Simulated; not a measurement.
Charge transition levels of the O vacancy in ZrO₂, term by term

Theory: DFT PBEsol, scalar-relativistic, plane waves, PAW. Settings: 420 eV cutoff, 2×2×2 k-mesh, shifted by half a step, Gaussian smearing of 0.01 eV, collinear spin in charge +1 alone.

Host crystal, relaxed:

```cif
data_structure
_symmetry_space_group_name_H-M 'P 1'
_symmetry_Int_Tables_number 1
_cell_length_a 5.1282
_cell_length_b 5.2113
_cell_length_c 5.2954
_cell_angle_alpha 90.000
_cell_angle_beta 99.616
_cell_angle_gamma 90.000
_cell_volume 139.53
loop_
_atom_site_label
_atom_site_type_symbol
_atom_site_fract_x
_atom_site_fract_y
_atom_site_fract_z
_atom_site_occupancy
Zr1 Zr 0.72281 0.95676 0.79061 1
Zr2 Zr 0.72281 0.54324 0.29061 1
Zr3 Zr 0.27719 0.45676 0.70939 1
Zr4 Zr 0.27719 0.04324 0.20939 1
O1 O 0.07003 0.16343 0.84124 1
O2 O 0.07003 0.33657 0.34124 1
O3 O 0.55139 0.25773 0.02034 1
O4 O 0.44861 0.75773 0.47966 1
O5 O 0.55139 0.24227 0.52034 1
O6 O 0.44861 0.74227 0.97966 1
O7 O 0.92997 0.66343 0.65876 1
O8 O 0.92997 0.83657 0.15876 1
```

The O vacancy was set at (0.551, 0.258, 0.020) of the host cell, in a supercell of 48 sites (558 Å³), relaxed at fixed cell in each charge q. The host's Kohn–Sham gap is 3.59 eV and its static dielectric constant 20.5 (mean). For each charge: the supercell's free energy over the neutral one with q electrons exchanged at the valence band top, F(q) − F(0) + qE_v; the image-charge term; and the term that aligns the potential far from the defect with the host's.

| q | F(q) − F(0) + qE_v (eV) | image charge (eV) | alignment (eV) |
| --- | --- | --- | --- |
| +2 | -4.860 | 0.494 | -0.469 |
| +1 | -2.475 | 0.124 | -0.196 |
| 0 | 0.000 | 0.000 | 0.000 |

Question: Add the terms and find the levels between neighbouring charges, ε(q/q′) = [A(q′) − A(q)]/(q − q′), with and without the two corrections.

Answer: A(q): -4.835 eV for +2, -2.548 eV for +1, 0.000 eV for 0.
| level | corrected (eV over E_v) | uncorrected (eV) |
| --- | --- | --- |
| (+2/+1) | 2.29 | 2.38 |
| (+1/0) | 2.55 | 2.48 |

As a check, a point charge in a simple cubic cell of this volume has q²αe²/(2εL) = 0.121 q² eV (e² = 14.40 eV Å, α = 2.837, L = 8.23 Å); the shape of the real cell and the anisotropy of ε can change it somewhat. The term grows as q², so it pushes donor levels down and acceptor levels up. The program doubts the alignment for q = +2, so levels beside it are uncertain by about that term.

Question: Which of these charges is lowest with the Fermi level at the valence band top, at mid-gap and at the conduction band bottom?

Answer: The line A(q) + qE_F that lies lowest gives the charge: +2 at E_F = 0.00 eV, +2 at E_F = 1.79 eV, 0 at E_F = 3.59 eV. Charges beyond those computed could lie lower near the band edges.

Question: The neutral defect forms at 6.15 eV with atoms taken from and returned to the elements. What are the formation energies at those three Fermi levels, and what share of sites would hold the defect at 1200 K with E_F at mid-gap, if the host still stood at that temperature?

Answer: E_f = E_f(0) + A(q) + qE_F = 1.32, 4.90, 6.15 eV. In the dilute limit the share is exp(−E_f/k_BT) = exp(−4.903/0.1034) = 2.6×10⁻²¹, leaving out degeneracy and vibrational entropy. This is the O-rich limit; a poorer supply of O lowers E_f, in a binary host by up to its heat of formation per O atom. The small cell and the narrow Kohn–Sham gap leave errors of tenths of an eV or more, which change the share by orders of magnitude.

Cost: 4 runs of about 46 core-minutes in all, on Arm Neoverse V2 (shared hosts).